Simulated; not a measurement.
ZrAl₃ under pressure: fit and missing row

ZrAl₃, I4/mmm, a = 3.960 Å, c = 9.021 Å. The compound has several low-lying forms, and this is one of them. The program: PBE, PAW, 420 eV, Γ-centred 16×16×16 mesh on 4 atoms, Gaussian smearing 0.10 eV; no spin polarisation. Cell and atoms are relaxed at each pressure, and no other structure is tried, so the rows at high pressure may lie past a change of phase.

```tsv
V (Å³/atom)	P (GPa)
13.884	39.98
?	20.02
16.279	10.01
16.912	5.00
17.355	2.00
17.684	0.01
18.050	-2.00
```

Question: Take V0 = 17.684 Å³/atom, count pressures from its P0 = 0.01 GPa, fit the third-order Birch–Murnaghan form to the other rows, and predict the missing volume.

Answer: With the Eulerian strain f = ½[(V0/V)^(2/3) − 1] and y = (P − P0)/[3f(1 + 2f)^(5/2)], the form is the line y = B0 + 1.5 B0 (B0′ − 4) f. Rows (f, y): 0.08751, 101.7; 0.02837, 102.4; 0.01510, 102.3; 0.00630, 102.0; -0.00678, 102.3. Means f = 0.02610, y = 102.14; Σ(Δf)² = 0.005370, ΣΔfΔy = -0.03068; the slope is their ratio. y = 102.3 − 5.713 f GPa, so B0 = 102.3 GPa and B0′ = 4 + 2 × (-5.713)/(3 × 102.3) = 3.96. P = 20.02 GPa is met at f = 0.05124 (y = 102.01), so V = V0 (1 + 2f)^(−3/2) = 15.277 Å³/atom. The run gave 15.281 Å³/atom, so the fit is 0.004 Å³/atom too low, a small miss on the scale of the series.

Timing: 7 of the runs behind this (inputs of 4 atoms) took 38 to 55 s of wall time each (median 45 s), on one thread of Intel Xeon 6975P-C (Granite Rapids). Of these: PBE cell relaxation, 55 s. Launch command: `dft run input.yaml --threads 1 --pin off --max-ram 2560MiB --backend cpu --events-out ev --progress --plain --runs-dir out`. The hosts were shared, so the times are rough. The program was a development build.
